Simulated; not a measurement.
**Debugging a calculation of TiAl3**

The input below was meant for crystalline TiAl3, with PBEsol, plane waves and PAW.

```yaml
crystal:
  lattice:
    - [1.5026917558, 0.0, 0.0]
    - [0.0, 2.4772172397, 0.0]
    - [0.0, 0.0, 2.5933599493]
  atoms:
    - { symbol: Ti, position: [0.0, 0.5, 0.165916] }
    - { symbol: Al, position: [0.5, 0.5, 0.667271] }
    - { symbol: Al, position: [0.5, 0.0, 0.330912] }
    - { symbol: Al, position: [0.0, 0.0, 0.8359] }
basis:
  ecutwfc: 420
kpoints:
  mp_grid: { grid: [14, 10, 10] }
hamiltonian:
  xc: pbesol
scf:
  occupations: { method: gaussian, width: 0.1 }
  max_iter: 90
output:
  forces: true
  stress: true
  eigenvalues: true
```

Command:

```bash
dft run input.yaml --threads 1 --pin off --max-ram 2560MiB --backend cpu --events-out ev --progress --plain --runs-dir out
```

The program printed (HF is the Harris–Foulkes energy, dr2 the density residual in eV):

```text
Pseudopotential: Ti, paw, valence charge 12, recommended cutoff 420 eV (normal)
Pseudopotential: Al, paw, valence charge 3, recommended cutoff 420 eV (normal)
Crystal: 4 atoms, lattice volume = 9.654 Å³
Basis set: ecut = 420 eV, 189 PW (Γ), exchange–correlation on 24×36×36 points (8 copies of the dense FFT grid, shifted against one another)
Bands: 15, of which v1, the nominal top of the filled ones, is band 11 counted from 1 (10 counted from 0)
Symmetry: 4 space group operations
Space group: Pmm2 (ITA 25), of the structure as read, at distance tolerance 2.1e-5 Å
k-points: 288 of 1400 (time reversal used)
PAW frozen core: Ti, regenerated for the run's functional, and the local potential with it (the file was generated under x = pbe(κ = 0.804, μ = 0.2195), c = pbe(β = 0.0667))
PAW frozen core: Al, regenerated for the run's functional, and the local potential with it (the file was generated under x = pbe(κ = 0.804, μ = 0.2195), c = pbe(β = 0.0667))
Initial density: superposition of atomic densities, corrected by the library's trained network
SCF iter   1: HF=-3928.943448 eV  Δρ=1.74e0  dr2=3.21e2
SCF iter   2: HF=-3876.707678 eV  Δρ=1.14e0  dr2=1.48e2
SCF iter   3: HF=-3834.518520 eV  Δρ=2.98e-1  dr2=6.34e0
SCF iter   4: HF=-3833.240464 eV  Δρ=1.49e-1  dr2=2.47e0
   ...
SCF iter   9: HF=-3832.282555 eV  Δρ=1.68e-4  dr2=2.02e-6
SCF iter  10: HF=-3832.282556 eV  Δρ=4.64e-5  dr2=1.08e-7
SCF iter  11: F=-3832.282556 eV  HF=-3832.282556 eV  Δρ=9.29e-6  dr2=5.49e-9
Error: refused after 11 iterations: one_centre_occupation = 2.42e0 (threshold 2.00e0); read on the Al atom at site 1 (counted from 0), in its partial waves of l = 2. The loop had accepted its state. The figure is how many electrons the atom's PAW partial-wave expansion lays in one spin orbital inside its sphere …
```

Question: Which fault does the input hold?
A. No spin polarisation on a magnet
B. An unconverged density accepted at the iteration limit
C. Lattice vectors converted from bohr twice
D. Too few SCF iterations allowed
E. A key that the program doesn't know

Answer: C. Every length is 0.529 of its true value, so the cell is crushed to 15 % of its volume. The cure is the vectors in angstrom.

Mended input, as a difference (which also takes the iteration limit of the reference run):

```diff
 crystal:
   lattice:
-    - [1.5026917558, 0.0, 0.0]
-    - [0.0, 2.4772172397, 0.0]
-    - [0.0, 0.0, 2.5933599493]
+    - [2.839677, 0.0, 0.0]
+    - [0.0, 4.681264, 0.0]
+    - [0.0, 0.0, 4.900742]
 scf:
-  max_iter: 90
```

With the mended input the run converges and gives no gap, a largest force of 0.048 eV/Å.

The mended run took 26 s on 1 thread of Intel(R) Xeon(R) Platinum 8488C (Sapphire Rapids), with other jobs on the host, peak memory 0.6 GiB.

This form isn't the usual stable structure of the compound.